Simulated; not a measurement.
**Si₂Mo under uniaxial strain: field gradients at the nuclei**

Cell: a COD entry, ions relaxed with PBE at fixed cell.

```xyz
3
Lattice="-1.6000 1.6000 3.9305 1.6000 -1.6000 3.9305 1.6000 1.6000 -3.9305" Properties=species:S:1:pos:R:3 pbc="T T T"
Si    0.0000    0.0000    2.6329
Si    0.0000    0.0000    5.2281
Mo    0.0000    0.0000    0.0000
```

Atoms are numbered from 1 in the order listed; like atoms form one site, named after its first atom.

The numbers come from a DFT calculation (PBE, plane waves and PAW, scalar-relativistic, 420 eV cutoff, Γ-centred 20×20×20 k-points, Fermi–Dirac smearing 0.05 eV).

The cell is stretched along z (the third Cartesian axis of the run's cell), x and y held, and the ions relax again each time.

```
strain along z (%)  Si: V along z (10²¹ V/m²)  Mo: V along z (10²¹ V/m²)
                -3                      -1.74                      -9.94
                -2                      -1.51                      -8.52
                -1                      -1.29                      -7.16
                 0                      -1.08                      -5.84
                +1                      -0.87                      -4.57
                +2                      -0.67                      -3.36
                +3                          ?                          ?
```

**Question.** Estimate the row at +3 % from the others.

**Answer.** Si: -0.48; Mo: -2.21. Worked for Si: a straight line through the other 6 rows has a slope of 0.213 × 10²¹ V/m² per per cent of strain and gives -0.45 at +3 %, against -0.48 from the run, so the response is nearly linear here. Worked for Mo: a straight line through the other 6 rows has a slope of 1.316 × 10²¹ V/m² per per cent of strain and gives -1.96 at +3 %, against -2.21 from the run; over all rows the step per per cent runs from 1.41 at the compressed end to 1.15 at the stretched end, so the response isn't a straight line. For Mo-95 that is −0.70 MHz of C_Q per per cent.

With no gap above 0.1 eV, as in a metal, the gradients can converge slowly in k. Without spin–orbit coupling (the program notes it for Mo) the gradients can shift by some per cent, and by up to a factor of two, as the program warns.

Time and hardware: 7 timed runs behind this (inputs of 3 atoms) took 37 to 50 s of wall time each (median 48 s), on one thread of Arm Neoverse V1. Launch command: `dft run input.yaml --threads 1 --pin off --max-ram 3072MiB --backend cpu --events-out ev --progress --plain --runs-dir out`. The hosts were shared with other jobs. The program was a development build.
